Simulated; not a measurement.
# TaSe2 (R3m): relaxation of cell and atoms with PBEsol+D4

Aim: the relaxation of cell and atoms of TaSe2 with PBEsol+D4.

All numbers are computed with an electronic-structure code; they aren't measurements. Logs are shortened: lines on timing, memory, paths and dates and some standing lists are left out, and cuts for length are marked.

## (1) Starting point

Symmetry: R3m, No. 160, trigonal system. The conventional cell has a = 3.472 Å, b = 3.472 Å, c = 20.218 Å, α = 90.00°, β = 90.00°, γ = 120.00°. Around Ta (site symmetry 3m) lie 6 Se at 2.60 to 2.61 Å. Around Se (site symmetry 3m) lie 3 Ta at 2.61 Å. Around Se (site symmetry 3m) lie 3 Ta at 2.60 Å.

Measurements of this composition are mostly on another form, of space group No. 194.

## (2) Relaxation of cell and atoms, PBEsol+D4

input.yaml reads:

```yaml
crystal:
  lattice:
    - [1.7359040624, 1.0022246777, 6.73926787]
    - [-1.7359040624, 1.0022246777, 6.73926787]
    - [0.0, -2.0044493554, 6.73926787]
  atoms:
    - { symbol: Ta, position: [0.99993793, 0.99993793, 0.99993793] }
    - { symbol: Se, position: [0.58417106, 0.58417106, 0.58417106] }
    - { symbol: Se, position: [0.74889101, 0.74889101, 0.74889101] }
hamiltonian:
  xc: pbesol
  pseudopotentials: { kind: paw }
  dispersion: d4
kpoints:
  mp_grid: { grid: [9, 9, 9] }
scf:
  occupations: { method: fermi_dirac, width: 0.05 }
output:
  forces: true
  stress: true
  eigenvalues: true
  write_density: true
  write_potential: true
  elf: true
  volumetric_format: npy
relax:
  f_tol: 0.01
  max_steps: 40
  cell: { stress_tol: 0.05 }
```

Potentials or basis: built-in PAW.

The run is started by

```console
$ dft run input.yaml --threads 2 --pin off --max-ram 5632MiB --backend cpu --events-out ev --progress --plain --runs-dir out
```

Log:

```text
Warning: RAYON_NUM_THREADS=2 ignored (pool sized by the plan → 2); use --threads N
basis.fft_grid_basis auto: the FFT boxes are laid along the combinations [[1, -1, 0], [0, 1, 0], [0, -1, 1]] of the cell's own vectors, 3.472, 7.031 and 3.472 Å long. The dense box has 24×48×24 points. Along the cell's own vectors, as sized, it would have 48×48×48, 4.00 times as many. Of the 6 symmetry operations that the crystal satisfies within crystal.symmetry.tolerance (time reversal apart; of a slab, those that keep its plane) the dense box along the cell's own vectors carries 6, and the one as laid loses 4 of those. basis.fft_grid_basis: typed keeps the cell's own vectors: state it where this run's energies or levels are differenced outside the engine with another run's, or held beside a run that keeps those vectors. Those combinations have planes normal to reciprocal vector 3, as the cell's own vectors have. Each planar average written beside output.write_density, output.write_potential has a row for each plane of the box: 24. The volumetric files lie along those combinations, not along the cell's own vectors: a cube or XSF file states them, and fields.json those of NumPy files.
Engine: dft, aarch64-unknown-linux-gnu
Pseudopotentials: kind: paw
Pseudopotential: Ta, paw, valence charge 13, recommended cutoff 420 eV (normal), Ta.paw
Pseudopotential: Se, paw, valence charge 16, recommended cutoff 420 eV (normal), Se.paw
Functional definition: PBEsol
  exchange = pbesol_x
  correlation = pbesol_c
Crystal: 3 atoms, lattice volume = 70.348 Å³
Basis set: ecut = 420 eV, 1373 PW (Γ), FFT grids on a1−a2, a2, −a2+a3, exchange–correlation on 48×96×48 points (8 copies of the dense FFT grid, shifted against one another)
Bands: 27, of which v1, the nominal top of the filled ones, is band 23 counted from 1 (22 counted from 0)
Symmetry: 6 space group operations
Space group: R3m (ITA 160), of the structure as read, at distance tolerance 4.1e-5 Å
k-points: 85 of 729 (time reversal used)
Non-local potential: Ta, projectors of the file, l = 0: 3, l = 1: 2, l = 2: 2, l = 3: 1
Non-local potential: Se, projectors of the file, l = 0: 2, l = 1: 2, l = 2: 3, l = 3: 1
PAW form: soft (Blöchl's): semilocal exchange-correlation on the pseudo side does not see the compensation charge
PAW frozen core: Ta, regenerated for the run's functional, and the local potential with it (the file was generated under x = pbe(κ = 0.804, μ = 0.2195149727645171), c = pbe(β = 0.06672455060314922))
PAW frozen core: Se, regenerated for the run's functional, and the local potential with it (the file was generated under x = pbe(κ = 0.804, μ = 0.2195149727645171), c = pbe(β = 0.06672455060314922))
PAW one-centre angular grid: Ta, 590 points (default); XC on 64 Gauss nodes
PAW one-centre angular grid: Se, 590 points (default); XC on 64 Gauss nodes
Initial density: superposition of atomic densities (neutral atoms: chi_scale 0, normalization atom), corrected by the library's trained network
Initial wavefunctions: pseudopotential atomic-orbital guess
Functional: x = pbesol(κ = 0.804, μ = 0.12345679012345678), c = pbesol(β = 0.046)
SCF iter   1: F=—  HF=-20657.987411 eV  |F-HF|=—  |Δ(HF+E_count)|=         —  Δρ=3.68e-3  dr2=4.64e-3  ethr=1.77e-3  ⟨swp⟩=6.0  Hψ=9465  notcnv=0
preconditioner: auto → LDOS  [metal: Δε(μ)=0.007 eV  Ē_g=8.225 eV  σ=0.050 eV  W_gap=0.03  n_scr=22 (ndim 8)  ℏωp=18.3 eV  f_vac=0.103  D(μ)=2.69/eV (n_scr^D=28)  β→1.0]
SCF iter   2: F=—  HF=-20657.991754 eV  |F-HF|=—  |Δ(HF+E_count)|=   4.34e-3  Δρ=7.38e-4  dr2=2.60e-4  ethr=1.03e-5  ⟨swp⟩=2.0  Hψ=5193  notcnv=0
SCF iter   3: F=—  HF=-20657.991545 eV  |F-HF|=—  |Δ(HF+E_count)|=   2.09e-4  Δρ=3.37e-4  dr2=1.02e-4  ethr=5.78e-7  ⟨swp⟩=2.0  Hψ=4132  notcnv=0
SCF iter   4: F=—  HF=-20657.991472 eV  |F-HF|=—  |Δ(HF+E_count)|=   7.32e-5  Δρ=1.40e-4  dr2=1.27e-5  ethr=2.28e-7  ⟨swp⟩=2.0  Hψ=4125  notcnv=0
SCF iter   5: F=—  HF=-20657.991461 eV  |F-HF|=—  |Δ(HF+E_count)|=   1.12e-5  Δρ=3.65e-5  dr2=8.75e-7  ethr=2.83e-8  ⟨swp⟩=2.0  Hψ=4130  notcnv=0
SCF iter   6: F=-20657.991461 eV  HF=-20657.991461 eV  |F-HF|=3.33e-8  |Δ(HF+E_count)|=   3.41e-7  Δρ=9.53e-6  dr2=6.44e-8  ethr=2.22e-10  ⟨swp⟩=7.0  Hψ=16163  notcnv=0
SCF 1 converged in 6 iterations: F = -20657.991461 eV  dr2 = 6.44e-8
relax step   1: F+E_penalty+E_count = -20657.99146065 eV  Δ(F+E_penalty+E_count) = +0.000e0 eV  max|allowed force component| = 1.715e-1 eV/Å  Δτ_max = 0.0000 Å  P = -4.371 GPa  Ω = 70.348 Å³  (6 SCF iters, dr2 threshold 1.00e-7 eV, accepted)
Crystal: 3 atoms, lattice volume = 61.733 Å³
Basis set: ecut = 420 eV, 1239 PW (Γ), FFT grids on a1−a2, a2, −a2+a3, exchange–correlation on 48×96×48 points (8 copies of the dense FFT grid, shifted against one another)
Initial density: handed on by an earlier stage of this run
Initial wavefunctions: those handed on with the density
SCF iter   1: F=—  HF=-20658.266350 eV  |F-HF|=—  |Δ(HF+E_count)|=         —  Δρ=2.39e-2  dr2=1.78e0  ethr=3.10e-3  ⟨swp⟩=4.7  Hψ=8437  notcnv=0
preconditioner: auto → LDOS  [metal: Δε(μ)=0.021 eV  Ē_g=8.486 eV  σ=0.050 eV  W_gap=0.10  n_scr=22 (ndim 8)  ℏωp=19.5 eV  f_vac=0.026  D(μ)=3.06/eV (n_scr^D=30)  β→1.0]
SCF iter   2: F=—  HF=-20658.054921 eV  |F-HF|=—  |Δ(HF+E_count)|=   2.11e-1  Δρ=1.42e-2  dr2=1.50e-1  ethr=3.10e-3  ⟨swp⟩=2.5  Hψ=3661  notcnv=0
SCF iter   3: F=—  HF=-20658.017605 eV  |F-HF|=—  |Δ(HF+E_count)|=   3.73e-2  Δρ=5.06e-3  dr2=5.90e-2  ethr=3.33e-4  ⟨swp⟩=4.0  Hψ=4397  notcnv=0
SCF iter   4: F=—  HF=-20658.010511 eV  |F-HF|=—  |Δ(HF+E_count)|=   7.09e-3  Δρ=2.47e-3  dr2=1.45e-2  ethr=1.31e-4  ⟨swp⟩=2.0  Hψ=2968  notcnv=0
SCF iter   5: F=—  HF=-20658.008522 eV  |F-HF|=—  |Δ(HF+E_count)|=   1.99e-3  Δρ=6.30e-4  dr2=6.85e-4  ethr=3.21e-5  ⟨swp⟩=2.0  Hψ=2750  notcnv=0
SCF iter   6: F=—  HF=-20658.008439 eV  |F-HF|=—  |Δ(HF+E_count)|=   8.38e-5  Δρ=1.75e-4  dr2=3.03e-5  ethr=1.52e-6  ⟨swp⟩=3.0  Hψ=4029  notcnv=0
[... 56 lines left out ...]
iter 1 solved again at ethr=4.74e-7 eV; its pass at ethr=3.10e-3 eV (dr2=2.13e-4 eV) is discarded
SCF iter   1: F=—  HF=-20658.092958 eV  |F-HF|=—  |Δ(HF+E_count)|=         —  Δρ=3.44e-4  dr2=2.13e-4  ethr=4.74e-7  ⟨swp⟩=2.0  Hψ=11295  notcnv=0
preconditioner: auto → LDOS  [metal: Δε(μ)=0.014 eV  Ē_g=8.537 eV  σ=0.050 eV  W_gap=0.07  n_scr=22 (ndim 8)  ℏωp=19.4 eV  f_vac=0.022  D(μ)=2.74/eV (n_scr^D=28)  β→1.0]
SCF iter   2: F=—  HF=-20658.092936 eV  |F-HF|=—  |Δ(HF+E_count)|=   2.14e-5  Δρ=2.32e-4  dr2=6.18e-5  ethr=4.74e-7  ⟨swp⟩=3.0  Hψ=4064  notcnv=0
SCF iter   3: F=—  HF=-20658.092922 eV  |F-HF|=—  |Δ(HF+E_count)|=   1.41e-5  Δρ=4.19e-5  dr2=3.01e-6  ethr=1.37e-7  ⟨swp⟩=2.0  Hψ=3023  notcnv=0
SCF iter   4: F=—  HF=-20658.092920 eV  |F-HF|=—  |Δ(HF+E_count)|=   1.85e-6  Δρ=1.54e-5  dr2=3.54e-7  ethr=6.68e-9  ⟨swp⟩=2.0  Hψ=2774  notcnv=0
SCF iter   5: F=-20658.092920 eV  HF=-20658.092920 eV  |F-HF|=9.20e-9  |Δ(HF+E_count)|=   5.44e-8  Δρ=4.11e-6  dr2=1.01e-8  ethr=3.14e-11  ⟨swp⟩=7.0  Hψ=17232  notcnv=0
SCF 7 converged in 5 iterations: F = -20658.092920 eV  dr2 = 1.01e-8
relax step   7: F+E_penalty+E_count = -20658.09292023 eV  Δ(F+E_penalty+E_count) = -2.277e-5 eV  max|allowed force component| = 2.473e-4 eV/Å  Δτ_max = 0.0031 Å  P = +0.002 GPa  Ω = 61.988 Å³  energy of the carried Pulay correction = +1.436e-3 eV  (5 SCF iters, dr2 threshold 1.41e-8 eV, accepted)
Basis set: ecut = 420 eV, 1221 PW (Γ), FFT grids on a1−a2, a2, −a2+a3, exchange–correlation on 48×90×48 points (8 copies of the dense FFT grid, shifted against one another)
Initial wavefunctions: pseudopotential atomic-orbital guess (no wavefunctions were taken with the density)
iter 1 solved again at ethr=6.99e-8 eV; its pass at ethr=3.10e-3 eV (dr2=3.14e-5 eV) is discarded
SCF iter   1: F=—  HF=-20658.091890 eV  |F-HF|=—  |Δ(HF+E_count)|=         —  Δρ=9.97e-5  dr2=7.44e-7  ethr=6.99e-8  ⟨swp⟩=3.6  Hψ=14981  notcnv=0
preconditioner: auto → LDOS  [metal: Δε(μ)=0.014 eV  Ē_g=8.535 eV  σ=0.050 eV  W_gap=0.07  n_scr=22 (ndim 8)  ℏωp=19.4 eV  f_vac=0.022  D(μ)=2.73/eV (n_scr^D=28)  β→1.0]
SCF iter   2: F=—  HF=-20658.091891 eV  |F-HF|=—  |Δ(HF+E_count)|=   1.00e-6  Δρ=1.47e-5  dr2=2.19e-7  ethr=1.65e-9  ⟨swp⟩=2.1  Hψ=4280  notcnv=0
SCF iter   3: F=—  HF=-20658.091891 eV  |F-HF|=—  |Δ(HF+E_count)|=   4.90e-7  Δρ=7.37e-6  dr2=3.02e-8  ethr=4.86e-10  ⟨swp⟩=2.0  Hψ=4178  notcnv=0
SCF iter   4: F=—  HF=-20658.091891 eV  |F-HF|=—  |Δ(HF+E_count)|=   1.44e-8  Δρ=1.43e-6  dr2=1.17e-9  ethr=6.70e-11  ⟨swp⟩=2.0  Hψ=4126  notcnv=0
SCF iter   5: F=—  HF=-20658.091891 eV  |F-HF|=—  |Δ(HF+E_count)|=  4.33e-10  Δρ=3.07e-7  dr2=6.31e-11  ethr=2.61e-12  ⟨swp⟩=2.0  Hψ=4126  notcnv=0
SCF iter   6: F=-20658.091891 eV  HF=-20658.091891 eV  |F-HF|=1.09e-11  |Δ(HF+E_count)|=  1.82e-11  Δρ=9.49e-8  dr2=9.99e-12  ethr=1.00e-12  ⟨swp⟩=6.0  Hψ=10660  notcnv=0
SCF 8 converged in 6 iterations: F = -20658.091891 eV  dr2 = 9.99e-12
relax step   8: F+E_penalty+E_count = -20658.09189078 eV  Δ(F+E_penalty+E_count) = +1.029e-3 eV  max|allowed force component| = 9.729e-5 eV/Å  Δτ_max = 0.0000 Å  P = -0.009 GPa  Ω = 61.988 Å³  stress off target by 9.40e-3 GPa  SCF on the basis re-selected at this cell (its energy is not comparable with the rows above)  (6 SCF iters)
basis re-selected at this cell: Δ(F+E_penalty+E_count) = +1.029e-3 eV, ΔP = -0.011 GPa vs the last step (what re-selecting the basis moved, of the pressure what is left beyond the Pulay correction that the steps carried, after the strain that the cell walked since its last selection, with what the two solves' SCF thresholds leave and, on support functions, any second-order correction that the steps lacked; it is no measure of the basis error at this ecutwfc). The dense FFT grid was sized anew with the basis: this SCF ran on 24×45×24 points, the steps before it on 24×48×24, so part of this shift can come from that change (see relax.cell in the input reference). This SCF's stress stands 9.40e-3 GPa from its target on what of the cell is left free (relax.cell.stress_tol is 5.00e-2 GPa) and its largest allowed force component is 9.73e-5 eV/Å (relax.f_tol is 1.00e-2 eV/Å): within both
SCF converged after 6 iterations
Free energy (F): -20658.091891 eV
Harris-Foulkes:  -20658.091891 eV  (|F-HF|=1.09e-11)
Internal energy: -20658.069843 eV  (E = F + TS)
E sigma→0 (E₀):  -20658.080867 eV
Entropy (-TS):   -0.022048 eV (-7.349 meV/atom)
Fermi energy:    12.005033 eV
--- Per-component energies (eV) ---
  E_band       = -833.816450
  E_kinetic    = 605.965948
  E_local      = -5306.157582  (includes V_loc(G=0)·N_el)
  E_nonlocal   = -1168.115308
  E_hartree    = 2558.133244
  E_xc         = -425.251774
  E_vxc        = -402.106758  (∫ρ·V_xc dr)
  E_paw        = -12008.237315  (= ΣΔE_a)
  E_vpaw       = 320.331780  (= ΣTr[D̂ρ^β])
  E_aug_tail   = -0.001033  (compensation charges beyond the density's cutoff)
  E_ewald      = -4915.964676
  E_disp       = -0.671893  (pairwise vdW)
  E_core_change = 2.230547  (= ΣΔE_core)
  E_smearing   = -0.022048  (= −TS)
  E_closure    = 0.000000  (closes the sum)
  Σ components = -20658.091891   (vs F -20658.091891, Δ=0.00e0)
--- Forces (eV/Å), atoms counted from 1 ---
  atom   1  Ta     0.00000000    -0.00000000     0.00005920
  atom   2  Se     0.00000000     0.00000000    -0.00009730
  atom   3  Se    -0.00000000    -0.00000000     0.00003807
  max |Σ_I F_I| component: 2.75e-8 eV/Å
--- Stress (GPa, compression-positive) ---
       -0.009396       0.000000      -0.000000
        0.000000      -0.009396       0.000000
       -0.000000       0.000000      -0.009196
  P = ⅓ Tr σ = -0.0093 GPa (-0.093 kbar)
--- Band table (eV; the first three rows and the last of 85) ---
  k-point 0: bands = ["-55.8368", "-35.2265", "-35.2265", "-35.2135", "-35.2135", "-35.2127", "-35.2127", "-35.2071", "-35.2010", "-35.2010", "-35.1955", "-22.3724", "-22.2723", "-22.2723", "-2.4926", "-0.7013", "5.5438", "10.1406", "10.1406", "11.1674", "11.1674", "12.1424", "12.2449", "15.2354", "15.2354", "15.6111", "15.6111"]
  k-point 1: bands = ["-55.8356", "-35.2265", "-35.2262", "-35.2135", "-35.2134", "-35.2128", "-35.2125", "-35.2069", "-35.2011", "-35.2010", "-35.1953", "-22.3661", "-22.3021", "-22.2791", "-2.3211", "-0.6498", "5.7802", "9.5543", "10.2948", "10.5827", "10.8596", "11.9543", "12.3102", "14.9221", "15.3082", "15.4091", "15.6176"]
  k-point 2: bands = ["-55.8324", "-35.2265", "-35.2254", "-35.2136", "-35.2133", "-35.2129", "-35.2118", "-35.2065", "-35.2013", "-35.2010", "-35.1949", "-22.3767", "-22.3501", "-22.2962", "-1.8494", "-0.5090", "6.3891", "8.3661", "9.4589", "10.2380", "10.6940", "11.4691", "11.9826", "14.4375", "15.2186", "15.8160", "16.1472"]
  k-point 84: bands = ["-55.8355", "-35.2265", "-35.2262", "-35.2134", "-35.2133", "-35.2129", "-35.2126", "-35.2069", "-35.2011", "-35.2010", "-35.1954", "-22.3662", "-22.3021", "-22.2791", "-1.9034", "-1.2979", "7.3148", "8.8562", "9.4862", "10.2227", "10.9748", "11.0764", "12.9115", "15.1344", "15.1705", "15.4094", "15.8202"]
--- Relaxed structure (7 steps of the walk, 7 accepted, 1 SCFs on fresh bases) ---
  F+E_penalty+E_count = -20658.09189078 eV   max|allowed force component| = 9.729e-5 eV/Å   (the final SCF, on the basis selected at the relaxed cell)
  cell:  # Å, volume = 61.9884 Å³
    - [1.698134992906935, 0.9804186952751416, 6.2054757303055625]
    - [-1.698134992906935, 0.9804186952751416, 6.2054757303055625]
    - [-5.0361366309873687e-17, -1.9608373905502832, 6.2054757303055625]
  atoms:
    - { symbol: Ta, position: [1.0000201126950008, 1.0000201126950008, 1.0000201126950008] }
    - { symbol: Se, position: [0.5766905456825453, 0.5766905456825453, 0.5766905456825453] }
    - { symbol: Se, position: [0.7562893416224544, 0.7562893416224544, 0.7562893416224544] }
```

Wall time 2.4 min (2 threads of Arm Neoverse N1, shared host); peak memory 0.49 GiB.

Results:

- Free energy: -20658.0919 eV
- Relaxed volume: 20.66 Å³/atom
- Relaxed cell: a = 6.508 Å, b = 6.508 Å, c = 6.508 Å, α = 30.25°, β = 30.25°, γ = 30.25°
- Space group after relaxing (to 0.05 Å): R3m (No. 160)
- Energy gained by relaxing: 33.5 meV/atom
- Ionic steps: 8
- Pressure after relaxing: 0.0 GPa
- Band gap on the k mesh: none (metal or under the smearing width)

Step by step:
```tsv
step	energy change (eV)	largest force (eV/Å)	volume (Å³)
1	0.0000	0.1715	70.35
2	-0.0170	0.0824	61.73
3	-0.0924	0.0809	63.43
4	-0.0949	0.3161	62.40
5	-0.1003	0.0574	61.37
6	-0.1014	0.0150	61.89
7	-0.1015	0.0003	61.99
8	-0.1004	0.0001	61.99
```

Final structure:
```xyz
3
Lattice="1.6981 0.9804 6.2055 -1.6981 0.9804 6.2055 0.0000 -1.9608 6.2055" Properties=species:S:1:pos:R:3 pbc="T T T"
Ta    0.0000    0.0000   18.6168
Se    0.0000    0.0000   10.7359
Se    0.0000    0.0000   14.0794
```

Caveat: the plane-wave basis is chosen anew once the cell has moved, so the energies of steps on either side of that aren't comparable; pairwise dispersion overbinds metals, which lowers pressure and volume; the PAW data sets come from PBE, with cores solved anew for the run's functional, which leaves a small shift of forces and pressure. The run has no spin-orbit coupling, so splittings on Ta are missing.
